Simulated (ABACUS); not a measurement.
Write the native input for ABACUS 3.10.1 that does the following.

* Task: single point
* Functional: PBE
* Potentials or basis: PseudoDojo NC SR 0.4.1 PBE standard
* Cutoff: 1361 eV
* Density cutoff: 5442 eV
* Basis: TZDP LCAO (the cutoffs set its grid)
* k mesh: 9 × 9 × 9
* Occupations: fermi-dirac, width 0.05 eV
* Spin: no spin polarisation
* Orbital files: Os Os_confined-atom_7au_4s3p3d1f.orb, Si Si_confined-atom_7au_3s3p2d1f.orb
* Radial cutoff of the potentials (pseudo_rcut): 10 bohr
* SCF threshold on the density: 1e-07
* Max SCF steps: 100
* Eigensolver: genelpa
* Mixing: broyden
* Mixing share: 0.7
* Symmetry key: 1

SiOs:

```
CELL_PARAMETERS angstrom
2.93779 0.00000 0.00000
0.00000 2.93779 0.00000
0.00000 0.00000 2.93779
ATOMIC_POSITIONS crystal
Os 0.00000 0.00000 0.00000
Si 0.50000 0.50000 0.50000
```

The cell comes from a database or a generator and needn't be the stable form of this composition.

These files were run (other wordings do the same):

INPUT

```
INPUT_PARAMETERS
suffix              SiOs
calculation         scf
basis_type          lcao
pseudo_dir          ./
orbital_dir         ./
symmetry            1
dft_functional      pbe
ecutwfc             100
pseudo_rcut         10
nspin               1
nbands              14
ks_solver           genelpa
smearing_method     fd
smearing_sigma      0.00367493
scf_thr             1e-07
scf_nmax            100
mixing_type         broyden
mixing_beta         0.7
cal_force           1
cal_stress          1
out_mul             1
```

STRU

```
ATOMIC_SPECIES
Os 190.2300 Os.upf
Si 28.0850 Si.upf

NUMERICAL_ORBITAL
Os_confined-atom_7au_4s3p3d1f.orb
Si_confined-atom_7au_3s3p2d1f.orb

LATTICE_CONSTANT
1.8897261246

LATTICE_VECTORS
2.9377890000 0.0000000000 0.0000000000
0.0000000000 2.9377890000 0.0000000000
0.0000000000 0.0000000000 2.9377890000

ATOMIC_POSITIONS
Direct

Os
0.0
1
0.0000000000 0.0000000000 0.0000000000 1 1 1

Si
0.0
1
0.5000000000 0.5000000000 0.5000000000 1 1 1
```

KPT

```
K_POINTS
0
Gamma
9 9 9 0 0 0
```

Potentials or basis: PseudoDojo NC SR 0.4.1 PBE standard, TZDP LCAO (the cutoffs set its grid).

Run with:

```bash
$ OMP_NUM_THREADS=1 mpirun -np 4 abacus > log
```

Results of the run:

```yaml
Pressure: 6.7 GPa
Band_gap_on_the_k_mesh: none (metal or under the smearing width)
Mulliken_charges: Os +0.22; Si -0.22 e
```

Caveat: the atomic orbitals were generated for these runs and aren't a published set; Mulliken charges move with the basis; the basis of atomic orbitals isn't converged, which shifts pressures, moduli and gaps.

It took 7.5 s on 4 MPI ranks on AMD EPYC 7B13 (Zen 3), with other jobs on the host, peak memory 0.56 GiB a rank.
